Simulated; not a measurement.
**Mg3Si under changes of volume**

One of the cells (20.050 Å³/atom); the others are scaled copies at fixed shape and fractional positions:

```
CELL_PARAMETERS angstrom
3.12725 0.00000 0.00000
0.00000 4.93519 0.00000
0.00000 0.00000 5.19634
ATOMIC_POSITIONS crystal
Si 0.50000 0.00000 0.16437
Mg 0.50000 0.50000 0.84138
Mg 0.00000 0.50000 0.32648
Mg 0.00000 0.00000 0.66778
```

The cell comes from a database or a generator and needn't be the stable form of this composition.

| Quantity | Value |
| --- | --- |
| Program | unnamed code |
| Functional | LDA |
| Potentials or basis | built-in PAW |
| Cutoff | 420 eV (not typed: the program's choice for these potentials) |
| k mesh | 9 × 6 × 5 |
| Occupations | fermi-dirac, width 0.05 eV |
| Spin | no spin polarisation |

| volume (Å³/atom) | energy over the lowest point (meV/atom) | pressure (GPa) | largest force (eV/Å) |
| --- | --- | --- | --- |
| 18.847 | 0.00 | 0.0 | 0.031 |
| 19.248 | 1.32 | -1.0 | 0.033 |
| 19.649 | 5.06 | -1.9 | 0.034 |
| 20.050 | 10.94 | -2.7 | 0.035 |
| 20.451 | 18.75 | -3.5 | 0.040 |
| 20.852 | 28.29 | -4.1 | 0.046 |
| 21.252 | ? | ? | ? |

**Question.** What does the run at 21.252 Å³/atom give?

**Answer.** Energy over the lowest point 39.37 meV/atom; pressure -4.7 GPa; largest force 0.051 eV/Å.

Worked out: A Birch-Murnaghan fit of order 3 (a polynomial in V^(-2/3)) to the other rows has its minimum at 18.84 Å³/atom, just outside them, with B0 = V·E''(V) = 51 GPa and B' = 4.2 at fixed shape and positions, which overstates the stiffness. It gives 39.34 meV/atom at 21.252 Å³/atom, against the run's 39.37, and -dE/dV = -4.7 GPa, against -4.7.

Energies are extrapolated to zero smearing.

Caveats: the PAW data sets come from PBE, with cores solved anew for the run's functional, which leaves a small shift of forces and pressure.

Run times: 7 timed runs behind this (LDA single point; inputs of 4 atoms) took 3.8 to 4.4 s of wall time each (median 3.9 s), on 2 threads of Arm Neoverse V2. Launch command: `dft run input.yaml --threads 2 --pin off --max-ram 5632MiB --backend cpu --events-out ev --progress --plain --runs-dir out`. The hosts were shared, so the times are rough. The program was a development build.
